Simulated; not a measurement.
**Al₃FeSi₂: rattling a relaxed structure**

It was relaxed at this level from a Materials Project cell.

All numbers below come from an electronic-structure code, DFT PBE, scalar-relativistic, plane waves, PAW. Plane waves to 420 eV, a k mesh through Γ of 10×10×10 on the computed 12-atom cell and Gaussian smearing (0.10 eV); no spin polarisation.

The cell below (12 atoms, space group I4cm (No. 108)) is relaxed within its symmetry.

```
Al Fe Si
1.0
    -3.02978    3.02978    4.77065
     3.02978   -3.02978    4.77065
     3.02978    3.02978   -4.77065
Al Fe Si
6 2 4
Direct
  0.49783 0.49783 0.00000
  0.99783 0.99783 0.00000
  0.48366 0.30615 0.50000
  0.80615 0.98366 0.50000
  0.98366 0.48366 0.17751
  0.30615 0.80615 0.82249
  0.75434 0.75434 0.00000
  0.25434 0.25434 0.00000
  0.50058 0.70744 0.50000
  0.20744 0.00058 0.50000
  0.00058 0.50058 0.79315
  0.70744 0.20744 0.20685
```

For the test it was strained at random (σ = 1.5 % a component), the atoms were moved at random (σ = 0.05 Å), and all was relaxed again on a coarse 4×4×4 mesh (in the run’s order of axes) with 0.20 eV smearing, with no symmetry imposed.

Trial moments died out on the coarse mesh, so the last step has no spin; another magnetic start might hold.

Task: Does it come back?

Result: It returns, within 1 meV/atom of the unmoved cell on that mesh and with the same symmetry when read at 0.1 Å. So it is stable against the distortions that fit this cell and that this random move excites. Modes that don't fit the cell aren't tested.

Wall times with 12 atoms in the input, where recorded: PBE single point (2 runs), 1.2 to 4.9 s each; PBE cell relaxation (2 runs), 18 to 53 s each. They ran on 4 threads of Intel Xeon 6975P-C (Granite Rapids). Launch command: `dft run input.yaml --threads 4 --pin off --max-ram 8192MiB --backend cpu --events-out ev --progress --plain --runs-dir out`. This isn't a like-for-like benchmark. The hosts were shared, so the times are rough. The program was a development build.
